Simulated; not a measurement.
## Stability checks on a candidate for TaAl3

It was relaxed at this level from a measured cell (COD).

The calculation used DFT PBE, scalar-relativistic, plane waves, PAW. Settings of the last relaxation (4-atom cell): 420 eV, 16×16×16 k points, Gaussian smearing of 0.10 eV, no spin polarisation.

```
Ta Al
1.0
    -1.92959    1.92959    4.28246
     1.92959   -1.92959    4.28246
     1.92959    1.92959   -4.28246
Ta Al
1 3
Direct
  0.50000 0.50000 0.00000
  0.00000 0.00000 0.00000
  0.75000 0.25000 0.50000
  0.25000 0.75000 0.50000
```

Formation energies are uncorrected and refer to the elements' standard structures at the same level.

Q: These tests were run: energy against the elements; phonons at Γ. What do they show?

A:

| test | result |
| --- | --- |
| energy against the elements | −0.31 eV/atom |
| phonons at Γ | lowest optical mode 158 cm⁻¹ |

It fails none of these tests. Competing phases weren't compared here. Phonons away from Γ weren't computed.

Spin–orbit coupling, which can matter for Ta, is left out. The run for the phonons used a 16×16×16 k mesh and Fermi–Dirac smearing of 0.15 eV.

Wall time of the runs, where recorded: PBE single point (4 atoms), 1.6 s; PBE cell relaxation (4 atoms), 62 s; PBE phonon run, 6.2 min. They ran on one thread of Intel Xeon at 2.7 GHz. Each time covers all that its run computed. The hosts were shared, and the program was a development build.
